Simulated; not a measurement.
# Compressing SiO2

Method: DFT PBE, scalar-relativistic, plane waves, PAW. (420 eV cutoff, 6×6×6 k-mesh, Gaussian smearing of 0.02 eV, no spin polarisation)

The relaxed crystal:

```xyz
12
Lattice="0.0000 4.7610 7.4276 2.3794 0.0000 7.4276 2.3794 4.7610 0.0000" Properties=species:S:1:pos:R:3 pbc="T T T"
Si    3.5690    7.1414    8.3658
Si    2.3794    4.7610    4.6520
Si    2.3794    4.7610   10.2032
Si    3.5690    7.1414   13.9170
O     1.7845    5.9512    5.5707
O     1.7845    3.5707    9.2845
O     2.9742    5.9512    9.2845
O     2.9742    3.5707    5.5707
O     2.3794    1.7731    7.4276
O     2.3794    7.7488    7.4276
O     1.1897    4.1536    3.7138
O     1.1897    0.6074    3.7138
```

Cell and atoms are relaxed at each pressure within the symmetry of the start, at zero temperature, so transitions that lower the symmetry aren't seen. The k-mesh given is that at zero pressure and may differ at others. a, b and c are the lengths of the cell vectors above. The axial ratios are soft, so the single lengths don't run smoothly. Gaps are Kohn–Sham gaps over the whole zone.

```csv
P (GPa),V (Å³/atom),V/V0,a (Å),b (Å),c (Å)
-3,14.40,1.027,8.892,7.856,5.375
0,14.02,1.000,8.822,7.799,5.322
3,13.68,0.976,8.760,7.749,5.273
8,13.18,0.940,8.671,7.682,5.195
15,12.56,0.896,8.575,7.616,5.089
30,11.47,0.818,8.531,7.632,4.873
```

What bulk modulus and pressure derivative fit these points?

A third-order Birch–Murnaghan fit gives B0 = 119 GPa and B0' = 2.5.

Which cell vector or vectors give way most up to 30 GPa?

c: the changes are a -3.3 %, b -2.1 %, c -8.4 %.

What does pressure do to the gap?

The gaps are 5.42 eV at -3 GPa, 5.60 eV at 0 GPa, 5.74 eV at 3 GPa, 5.89 eV at 8 GPa, 5.95 eV at 15 GPa, 5.74 eV at 30 GPa.

This form isn't the usual stable structure of the compound.

Time and hardware: 11 of the runs behind this (inputs of 12 atoms) took 26 s to 2.5 min of wall time each (median 80 s), on 2 threads of Arm Neoverse V1. Of these: PBE cell relaxation, 99 s. Launch command: `dft run input.yaml --threads 2 --pin off --max-ram 5120MiB --backend cpu --events-out ev --progress --plain --runs-dir out`. The hosts were shared with other jobs. The program was a development build.
